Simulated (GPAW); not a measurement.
# MgTe (P6_3mc) in GPAW: equation of state

Aim: energy against volume of MgTe in PBE, for its equilibrium volume and stiffness.

Everything below comes from runs of GPAW 26.7.0. Logs are shortened: lines on timing, memory, paths and dates and some standing lists are left out, and cuts for length are marked. The log counts tension as positive stress, the text compression.

### 1 The crystal as given

Symmetry: P6_3mc, No. 186, hexagonal system. The conventional cell has a = 4.520 Å, b = 4.520 Å, c = 7.330 Å, α = 90.00°, β = 90.00°, γ = 120.00°. Te (site symmetry 3m) is surrounded by 4 Mg at 2.74 to 2.82 Å. Around Mg (site symmetry 3m) lie 4 Te at 2.74 to 2.82 Å.

### 2 Equation of state, PBE

The input, run.py:

```python
from ase.eos import EquationOfState
from ase.io import Trajectory, read
from ase.units import GPa
from gpaw import GPAW, PW

atoms = read('POSCAR')

traj = Trajectory('eos.traj', 'w')
volumes, energies = [], []
for x in [0.94, 0.96, 0.98, 1.0, 1.02, 1.04, 1.06]:
    a = atoms.copy()
    a.set_cell(atoms.cell * x**(1 / 3), scale_atoms=True)
    calc = GPAW(mode=PW(800),
                xc='PBE',
                kpts={'size': (7, 7, 4), 'gamma': True},
                occupations={'name': 'fermi-dirac', 'width': 0.05},
                nbands=28,
                convergence={'density': 1e-05, 'energy': 1e-05},
                maxiter=150,
                txt=f'eos-{x:.2f}.txt')
    a.calc = calc
    energies.append(a.get_potential_energy(force_consistent=True))
    volumes.append(a.get_volume())
    p = -a.get_stress()[:3].mean() / GPa
    calc.write(f'eos-{x:.2f}.gpw')
    traj.write(a)
    print(f'{x:.2f} {volumes[-1]:10.4f} A^3 {energies[-1]:14.6f} eV {p:9.3f} GPa', flush=True)

v0, e0, B = EquationOfState(volumes, energies, eos='birchmurnaghan').fit()
print(f'V0 = {v0:.4f} A^3, E0 = {e0:.6f} eV, B0 = {B / GPa:.2f} GPa')
```

The input, POSCAR:

```
MgTe
1.0
    4.5200000000      0.0000000000      0.0000000000
   -2.2600000000      3.9144348251      0.0000000000
    0.0000000000      0.0000000000      7.3300000000
Te Mg
2 2
Direct
    0.6666666667      0.3333333333      0.8850000000
    0.3333333333      0.6666666667      0.3850000000
    0.6666666667      0.3333333333      0.5000000000
    0.3333333333      0.6666666667      0.0000000000
```

Potentials or basis: GPAW PAW data sets (gpaw-data 1.2.1), pw.

On the command line:

```sh
OMP_NUM_THREADS=1 python run.py
```

What it wrote:

```text
__  _  _
 | _ |_)|_||  |
 |__||  | ||/\| - 26.7.0

Input parameters:
  mode=PW(ecut=800.0),
  convergence={'density': 1e-05, 'energy': 1e-05},
  kpts=MonkhorstPack(size=(7, 7, 4), gamma=True),
  maxiter=150,
  nbands=28,
  occupations=Occupations(name='fermi-dirac', width=0.05),
  xc=XC(name='PBE')

Diagonalizing LCAO Hamiltonian
Converting LCAO to pw mode

            Te

        Te  Mg

        Mg

Atoms  # Å, Bohr magnetons
|   | symbol |         x |        y |        z |    initial magnetic moments |
|---|--------|-----------|----------|----------|-----------------------------|
| 0 |     Te |  2.213865 | 1.278175 | 6.354624 | ( 0.0000,  0.0000,  0.0000) |
| 1 |     Te | -0.000000 | 2.556351 | 2.764441 | ( 0.0000,  0.0000,  0.0000) |
| 2 |     Mg |  2.213865 | 1.278175 | 3.590183 | ( 0.0000,  0.0000,  0.0000) |
| 3 |     Mg | -0.000000 | 2.556351 | 0.000000 | ( 0.0000,  0.0000,  0.0000) |

Unit cell  # Å
| periodic |         x |        y |        z |  lengths |     angles |
|----------|-----------|----------|----------|----------|------------|
|      yes |  4.427729 | 0.000000 | 0.000000 | 4.427729 |  90.000000 |
|      yes | -2.213865 | 3.834526 | 0.000000 | 4.427729 |  90.000000 |
|      yes |  0.000000 | 0.000000 | 7.180366 | 7.180366 | 120.000000 |

Number of symmetries: 6
Symmetry operations  # r_c * U_cc + t_c -> r_c
|   | kind |            matrix            |
|---|------|------------------------------|
| 0 |  σ   |  1, 1, 0,  0,-1, 0,  0, 0, 1 |
| 1 |  E   |  1, 0, 0,  0, 1, 0,  0, 0, 1 |
| 2 |  C3  |  0, 1, 0, -1,-1, 0,  0, 0, 1 |
| 3 |  σ   |  0,-1, 0, -1, 0, 0,  0, 0, 1 |
| 4 |  σ   | -1, 0, 0,  1, 1, 0,  0, 0, 1 |
| 5 |  C3  | -1,-1, 0,  1, 0, 0,  0, 0, 1 |

BZ-sampling:
  Number of BZ points: 196
  Number of IBZ points: 28

  Monkhorst-Pack size: [7, 7, 4]
  Monkhorst-Pack shift: [0.0, 0.0, 0.125]

K-points  # in reciprocal-cell coordinates
|     |                                coordinates |     weight |
|-----|--------------------------------------------|------------|
|   0 | (  0.00000000,   0.00000000,   0.00000000) | 0.00510204 |
|   1 | (  0.00000000,   0.00000000,   0.25000000) | 0.01020408 |
|   2 | (  0.00000000,   0.00000000,   0.50000000) | 0.00510204 |
|   3 | (  0.14285714,   0.00000000,  -0.25000000) | 0.03061224 |
|   4 | (  0.14285714,   0.00000000,   0.00000000) | 0.03061224 |
|   5 | (  0.14285714,   0.00000000,   0.25000000) | 0.03061224 |
|   6 | (  0.14285714,   0.00000000,   0.50000000) | 0.03061224 |
|   7 | (  0.28571429,  -0.14285714,   0.00000000) | 0.03061224 |
|   8 | (  0.28571429,  -0.14285714,   0.25000000) | 0.06122449 |
|   9 | (  0.28571429,  -0.14285714,   0.50000000) | 0.03061224 |
| ... |                                            |            |
|  27 | (  0.42857143,   0.42857143,   0.50000000) | 0.03061224 |

Plane wave coefficients: 6315
Cutoff: 800.0 eV

Spin-components: 1 (collinear spins)
Bands:           28
Projectors:      20
Spin-degeneracy: 2
Datatype:        complex128

Density:
  Valence electrons: 32.0
  Components: 1
  Grid points: [30 30 48]
  Charge: 0.0  # |e|

Potential:
  Grid points: [30 30 48]

species:
  Te:
    name:    Tellurium
    Z:       52.0
    valence: 6
    core:    46
    charge:  0.0  # [|e|]
    compensation charges:
      type: gauss
      rc: 0.36  # [Å]
      lmax: 2
    cutoffs:
      filter: 2.09  # [Å]
      core: 3.17  # [Å]
    projectors
    | kind |    occ | energy [eV] | rcut [Å] |
    |------|--------|-------------|----------|
    |   5s |  2.000 |     -15.089 |    1.180 |
    |   5p |  4.000 |      -5.955 |    1.196 |
    |    s |        |      12.123 |    1.180 |
    |    p |        |      21.256 |    1.196 |
    |    d |        |       0.000 |    1.238 |

    Using partial waves for Te as LCAO basis

  Mg:
    name:    Magnesium
    Z:       12.0
    valence: 10
    core:    2
    charge:  0.0  # [|e|]
    compensation charges:
      type: gauss
      rc: 0.33  # [Å]
      lmax: 2
    cutoffs:
      filter: 1.86  # [Å]
      core: 0.54  # [Å]
    projectors
    | kind |    occ | energy [eV] | rcut [Å] |
    |------|--------|-------------|----------|
    |   2s |  2.000 |     -79.840 |    1.090 |
    |   3s |  2.000 |      -4.705 |    1.090 |
    |   2p |  6.000 |     -46.613 |    1.085 |
    |   3p |  0.000 |      -1.330 |    1.085 |
    |    d |        |       0.000 |    1.037 |

    Using partial waves for Mg as LCAO basis

Reference energy: -380480.656645  # eV

eigensolver:
  PPCG
  Converge bands: occupied
  niter=2

density mixing:
  MSR1-Mixer
  Pratt-step length: 0.05
  Maximum mixing coefficient: 0.75
  Old densities: 10
  SVD Regularization: 0.005
  Good broyden scale: 1.0
  Trust region scale: 1.0
  Backstep threshold: 4.0
  History deletion threshold: 6.0
  Fourier metric: weight=20.0, sigma=0.015

occupation numbers:
  Fermi-Dirac:
    width: 0.0500  # eV

poisson solver:
  ecut: 6400.0  # eV

xc functional:
  name: PBE with 2 nearest neighbor stencil

convergence criteria:
- Maximum integral of absolute [dens]ity change: 1e-05 electrons / valence electron
- Maximum [total energy] change in last 3 cyles: 1e-05 eV / valence electron
- Maximum integral of absolute [eigenst]ate change: 4e-08 eV^2 / valence electron
maximum number of iterations: 150

SCF iterations
|iter     | |      energy | eigst |  dens |
|---------|-|-------------|-------|-------|
|iter:   1| |  -13.135475 | +0.20 |       |
|iter:   2| |  -13.096077 | -1.74 | -1.19 |
|iter:   3| |  -12.909826 | -1.64 | -1.22 |
|iter:   4| |  -12.921935 | -2.80 | -1.81 |
|iter:   5| |  -12.924110 | -3.52 | -2.31 |
|iter:   6| |  -12.924174 | -5.00 | -3.16 |
|iter:   7| |  -12.924177c| -6.01 | -3.78 |
|iter:   8| |  -12.924177c| -6.98 | -4.17 |
|iter:   9| |  -12.924177c| -7.59c| -4.71 |
|iter:  10| |  -12.924177c| -7.82c| -5.33c|

Converged in 10 steps
Energy contributions relative to reference atoms: (reference = -380480.656645)

Energy contributions:
  Kinetic:          37.809527
  Coulomb:         -33.501243
  Zero:              0.357353
  External:          0.000000
  Xc:              -17.589814
  Entropy:          -0.000000
  Spinorbit:         0.000000
  ----------------------------
  Free energy:     -12.924177
  Extrapolated:    -12.924177

dipole moment: (-0.000064, -0.000108, -3.819897)  # |e|*Ang

Fermi level: 4.124
Eigenvalues  # (at kpt = [0.000, 0.000, 0.000])
| band index |      eig [eV] | occ [0-2] |
|------------|---------------|-----------|
|          0 |       -72.168 |     2.000 |
|        ... |               |           |
|          8 |        -7.687 |     2.000 |
|          9 |        -6.929 |     2.000 |
|         10 |        -0.675 |     2.000 |
|         11 |         2.288 |     2.000 |
|         12 |         2.288 |     2.000 |
|         13 |         2.833 |     2.000 |
[... 8 lines left out ...]
|         22 |         9.285 |     0.000 |
|         23 |        10.271 |     0.000 |
|        ... |               |           |
|         27 |        12.163 |     0.000 |

Gap: 2.869 eV
Transition (v -> c):
  (s=0, k=0, n=15, [0.00, 0.00, 0.00]) -> (s=0, k=0, n=16, [0.00, 0.00, 0.00])
No difference between direct/indirect transitions

Stress tensor  # eV/Ang^3
|         x |         y |         z |
|-----------|-----------|-----------|
| -0.037709 |  0.000000 |  0.000000 |
|  0.000000 | -0.037709 |  0.000000 |
|  0.000000 |  0.000000 | -0.025793 |

# Writing to eos-0.94.gpw (mode='')
```

Wall time 8.2 min (1 thread of Arm Neoverse V2, shared host); peak memory 0.4 GiB.

What came out:

```
Equilibrium volume                        : 34.47 Å³/atom (rough: see the caveat)
Bulk modulus at fixed shape and positions : 34 GPa (rough)
```

Energy against volume, from the lowest point:
```tsv
volume (Å³/atom)	energy (meV/atom)
30.477	60.51
31.126	40.93
31.774	25.65
32.423	14.26
33.071	6.41
33.720	1.76
34.368	0.00
```

Caveat: the minimum lies near or beyond the end of the volumes run; the cell was scaled at fixed shape and fractional positions, which overstates the stiffness of a crystal with free parameters, most of all of layers and chains. Spin-orbit coupling is left out, which matters for the levels of Te.
